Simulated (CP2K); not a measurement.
BaO:

```
CELL_PARAMETERS angstrom
3.88909 0.00000 0.00000
1.94454 3.36805 0.00000
1.94454 1.12268 3.17543
ATOMIC_POSITIONS crystal
Ba 0.00000 0.00000 0.00000
O 0.50000 0.50000 0.50000
```

Program: CP2K 2026.2. Alike in all runs: task band structure; no spin polarisation; cell as given; k mesh 8 × 8 × 8.

**Question.** Order these runs on this cell by their pressure, lowest first.
A. level PBEsol; potentials or basis POTENTIAL_UZH Ba GTH-PBE-q10, O GTH-PBE-q6; TZVP-MOLOPT-PBE-GTH basis; smearing fermi-dirac 0.1 eV; EPS_DEFAULT 1.0E-10; NGRIDS 4; points a segment of the path (NPOINTS) 8; bands added on the path 4; CUTOFF of the grids 600 Ry
B. level r2SCAN; potentials or basis POTENTIAL_UZH Ba GTH-SCAN-q10, O GTH-SCAN-q6; TZVP-MOLOPT-SCAN-GTH basis; smearing fermi-dirac 0.0259 eV; EPS_DEFAULT 1.0E-9; NGRIDS 4; points a segment of the path (NPOINTS) 8; bands added on the path 2; CUTOFF of the grids 850 Ry
C. level LDA; potentials or basis GTH_POTENTIALS Ba GTH-PADE-q10, O GTH-PADE-q6; TZVP-MOLOPT-PBE-GTH basis; smearing fermi-dirac 0.0259 eV; EPS_DEFAULT 1.0E-10; NGRIDS 5; points a segment of the path (NPOINTS) 10; bands added on the path 2; CUTOFF of the grids 600 Ry

**Answer.** C (-1.7 GPa), A (1.4 GPa), B (4.5 GPa).

Caveats: the basis of atomic orbitals isn't converged, which shifts pressures, moduli and gaps; the potentials were made for another functional, which shifts forces and pressure (some runs).

Runs at the PBE level aren't shown here.

Wall-clock times with 2 atoms in the input: r2SCAN band structure, 66 s; LDA band structure, 79 s; PBEsol band structure, 94 s. They ran on 2 threads of Arm Neoverse V1. Launch command: `OMP_NUM_THREADS=2 cp2k.psmp -i bao_bands.inp -o bao_bands.out`. This isn't a like-for-like benchmark. The hosts were shared with other jobs.
